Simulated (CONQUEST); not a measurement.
# TaSe2 (P-3m1) in CONQUEST: reference runs

How does TaSe2 come out in PBEsol? The cell is run as given.

Program: CONQUEST 1.3. These are calculated values, not measurements. Logs are shortened: lines on timing, memory, paths and dates and some standing lists are left out, and cuts for length are marked.

## 1. The structure

Symmetry: P-3m1, No. 164, trigonal system. Conventional cell: a = 3.510 Å, b = 3.510 Å, c = 6.600 Å, α = 90.00°, β = 90.00°, γ = 120.00°. Around Ta (site symmetry -3m) lie 6 Se at 2.60 Å. Se (site symmetry 3m) has 3 Ta at 2.60 Å as nearest neighbours.

The cell is a database's computed one.

## 2. Single point, PBEsol

File Conquest_input:

```
IO.Title TaSe2
IO.Coordinates coords.dat
IO.FractionalAtomicCoords T
IO.Iprint 2
IO.Iprint_init 1
General.NumberOfSpecies 2
General.PseudopotentialType hamann
AtomMove.TypeOfRun static
AtomMove.FullStress T
Grid.GridCutoff 120
DM.SolutionMethod diagon
Diag.MPMesh T
Diag.GammaCentred T
Diag.MPMeshX 8
Diag.MPMeshY 5
Diag.MPMeshZ 4
Diag.kT 0.00183747
minE.SCTolerance 1e-6
SC.MaxIters 100
IO.AtomChargeOutput T
IO.DumpChargeDensity T
IO.DumpESPot T
%block ChemicalSpeciesLabel
1 180.950 Ta
2 78.960 Se
%endblock
```

File coords.dat:

```
    6.6326508525     0.0000000000     0.0000000000
    0.0000000000    11.4880882637     0.0000000000
    0.0000000000     0.0000000000    12.4714343589
6
  0.0000000000   0.0000000000   0.0000000000 1 T T T
  0.5000000000   0.5000000000   0.0000000000 1 T T T
  0.0000000000   0.6666666670   0.7533927300 2 T T T
  0.5000000000   0.1666666670   0.7533927300 2 T T T
  0.0000000000   0.3333333330   0.2466072700 2 T T T
  0.5000000000   0.8333333330   0.2466072700 2 T T T
```

Potentials or basis: PseudoDojo NC PBEsol, DZP, grid cutoff 120 Ha.

Started as:

```sh
> OMP_NUM_THREADS=1 Conquest
```

Log:

```text
Simulation cell dimensions:     6.6327 a0 x    11.4881 a0 x    12.4714 a0

      Atomic coordinates (a0)
         Atom         X         Y         Z  Species
            1    0.0000    0.0000    0.0000        1
            2    3.3163    5.7440    0.0000        1
            3    0.0000    7.6587    9.3959        2
            4    3.3163    1.9147    9.3959        2
            5    0.0000    3.8294    3.0755        2
            6    3.3163    9.5734    3.0755        2

         Monkhorst-Pack mesh:   8 x   5 x   4 gamma-centred
        This calculation includes non-local pseudopotentials,
         with a maximum core radius of      7.69991177

    Job title: TaSe2
    Job to be run: static calculation

[... 5 lines left out ...]
      Using Fermi-Dirac smearing

    Integration grid size:     36 x   60 x   64

    Integration grid spacing:  0.184 a0 x 0.191 a0 x 0.195 a0

    Number of species:  2
    --------------------------------------------------------
    |   #  mass (au)  Charge (e)  SF Rad (a0)  NSF  Label  |
    --------------------------------------------------------
    |   1    180.950      13.000        7.990   19  Ta     |
    |   2     78.960      16.000        6.625   18  Se     |
    --------------------------------------------------------
          SCF tolerance:                 0.00000100
          SCF iterations:               100

    LibXC version:  6. 2. 2
    Using the GGA functional Perdew, Burke & Ernzerhof SOL
    Using the GGA functional Perdew, Burke & Ernzerhof SOL

           radial cut-off to be used is taken to be max PAO cut-off radius for this species:    7.699912

           greatest ang. mom. for making density from PAOs:  2

           radial cut-off to be used is taken to be max PAO cut-off radius for this species:    6.366323

           greatest ang. mom. for making density from PAOs:  2
    Minimum blocs/proc is     2160. Maximum blocs/proc is     2160
    set_atom_dens: In set_atomic_density, electrons :      90.000000000000
 matrix_size & matrix_size_padH =          110         110

    Screened ion int: energy:    -459.002865435471 Ha

    new_SC_potl: Starting.  Tolerance:  0.10000E-05

    PulayMixSC: Starting Pulay mixing, A_up =  0.500 A_dn =  0.500
    PulayMixSC: Spin non-polarised calculation.
          Harris-Foulkes Energy            :      -614.720124064933657 Ha
          GroundState Energy (E-(1/2)TS)   :      -614.720524390278797 Ha
          Free Energy (E-TS)               :      -614.720924715623937 Ha
          DFT Total Energy                 :      -614.629801190865578 Ha
          Total number of electrons        :        89.999999999995268
    PulayMixSC: Pulay iteration     1 residual:              0.13061E-02
          Harris-Foulkes Energy            :      -614.736759072120208 Ha
          GroundState Energy (E-(1/2)TS)   :      -614.737390337015313 Ha
          Free Energy (E-TS)               :      -614.738021601910418 Ha
          DFT Total Energy                 :      -614.460979895742753 Ha
          Total number of electrons        :        90.000034140383292
    PulayMixSC: Pulay iteration     2 residual:              0.13684E-02
          Harris-Foulkes Energy            :      -614.704433909892032 Ha
          GroundState Energy (E-(1/2)TS)   :      -614.704859212411407 Ha
          Free Energy (E-TS)               :      -614.705284514930668 Ha
          DFT Total Energy                 :      -614.641080329397482 Ha
          Total number of electrons        :        90.000042803743014
    PulayMixSC: Pulay iteration     3 residual:              0.71682E-03
          Harris-Foulkes Energy            :      -614.692445757105816 Ha
          GroundState Energy (E-(1/2)TS)   :      -614.693058180717117 Ha
          Free Energy (E-TS)               :      -614.693670604328304 Ha
          DFT Total Energy                 :      -614.689733406209371 Ha
          Total number of electrons        :        90.000064110418904
    PulayMixSC: Pulay iteration     4 residual:              0.13182E-03
          Harris-Foulkes Energy            :      -614.692090909539957 Ha
          GroundState Energy (E-(1/2)TS)   :      -614.692650984892452 Ha
          Free Energy (E-TS)               :      -614.693211060245062 Ha
          DFT Total Energy                 :      -614.692062679900118 Ha
          Total number of electrons        :        90.000068269650569
    PulayMixSC: Pulay iteration     5 residual:              0.20381E-04
          Harris-Foulkes Energy            :      -614.692074654478802 Ha
          GroundState Energy (E-(1/2)TS)   :      -614.692639635147430 Ha
          Free Energy (E-TS)               :      -614.693204615816057 Ha
          DFT Total Energy                 :      -614.692073983751470 Ha
          Total number of electrons        :        90.000066713870211
    PulayMixSC: Pulay iteration     6 residual:              0.32216E-05
          Harris-Foulkes Energy            :      -614.692075171138413 Ha
          GroundState Energy (E-(1/2)TS)   :      -614.692639805908357 Ha
          Free Energy (E-TS)               :      -614.693204440678414 Ha
          DFT Total Energy                 :      -614.692075066341658 Ha
          Total number of electrons        :        90.000067748838504
    PulayMixSC: Pulay iteration     7 residual:              0.13452E-05
          Harris-Foulkes Energy            :      -614.692075699445468 Ha
          GroundState Energy (E-(1/2)TS)   :      -614.692640047036207 Ha
          Free Energy (E-TS)               :      -614.693204394626946 Ha
          DFT Total Energy                 :      -614.692075699268116 Ha
          Total number of electrons        :        90.000068453567650
    PulayMixSC: Pulay iteration     8 residual:              0.87789E-07
    PulayMixSC: Reached SCF tolerance of  0.87789E-07 after      8 iterations
      | Number of electrons      =        90.000068
      |* band energy as 2Tr[K.H] =      -119.632883996682480 Ha
      |  screened ion-ion energy =      -459.002865435471108 Ha
      |  Ha correction           =         1.140035312143730 Ha
      |  XC correction           =       -37.196363564690898 Ha
      | GS Energy as E-(1/2)TS   =      -614.692640047036207 Ha
      | Free Energy as E-TS      =      -614.693204394626946 Ha
      |* Harris-Foulkes energy   =      -614.692075699445468 Ha
      |* DFT total energy        =      -614.692075699268116 Ha
      |  estimated accuracy      =        -0.000000000177351 Ha

    force: Forces on atoms (Ha/a0)
    force:  Atom   X              Y              Z
    force:     1   0.0000000000   0.0000000000   0.0000000000
    force:     2   0.0000000000  -0.0000000000  -0.0000000000
    force:     3  -0.0000000166  -0.0001522054  -0.0049844741
    force:     4  -0.0000000166  -0.0001521923  -0.0049844746
    force:     5  -0.0000000166   0.0001522066   0.0049844741
    force:     6  -0.0000000165   0.0001521947   0.0049844746

    force: Maximum force :        0.00498447(Ha/a0) on atom         6 in z direction
    force: Force Residual:        0.00407170 Ha/a0
    force: Total stress:          1.99424105    -0.00000001     0.00000001 GPa
                            -0.00000122     2.12553077    -0.07214814
                             0.00000001    -0.07214820    -0.50026541
    force: Average pressure:     -1.20650214 GPa

    force: Finished force
    get_E_and_F: Change in energy during last step of electronic optimisation: -0.52831E-06

    BIBLIOGRAPHY: Please consider citing the following references in the conquest.bib file

    CONQUEST:         Bowler2002pt, Miyazaki2004, Nakata2020
    Basis:            Bowler2019
    DM:               Bowler:2006xr
    Pseudopotentials: Hamann2013, Bowler2019
    XC references from LibXC:
```

Wall time 1.8 min (1 thread of Intel Xeon Platinum 8488C (Sapphire Rapids), shared host); peak memory 1 GiB.

Results:

```yaml
Free_energy: -16726.6542 eV
Pressure: -1.2 GPa
Largest_force: 0.256 eV/Å
Band_gap_on_the_k_mesh: none (metal or under the smearing width)
Mulliken_charges: Ta +0.56; Se -0.28 e
```

Forces on the atoms (eV/Å):
```
Ta   0.000  0.000  0.000
Ta   0.000  0.000  0.000
Se   0.000 -0.008 -0.256
Se   0.000 -0.008 -0.256
Se   0.000  0.008  0.256
Se   0.000  0.008  0.256
```

Stress tensor (GPa, compression positive):
```
-1.99  0.00  0.00
 0.00 -2.13  0.07
 0.00  0.07  0.50
```

Levels at points of the mesh, in eV from the Fermi level:
| k point | band 43 | band 44 | band 45 | band 46 | band 47 | band 48 |
| --- | --- | --- | --- | --- | --- | --- |
| (0.00, 0.00, 0.00) | -0.89 | -0.07 | -0.07 | -0.04 | 0.09 | 0.09 |
| (0.50, 0.00, 0.00) | -2.58 | -2.58 | 0.78 | 0.78 | 1.39 | 1.39 |

Caveat: Mulliken charges move with the basis; the box holds several primitive cells, so bands are folded and the points are those of the box's own zone; this functional lacks dispersion, which binds the layers, so the pressure and a relaxed spacing across them are unreliable; the basis of atomic orbitals isn't converged, which shifts pressures, moduli and gaps.
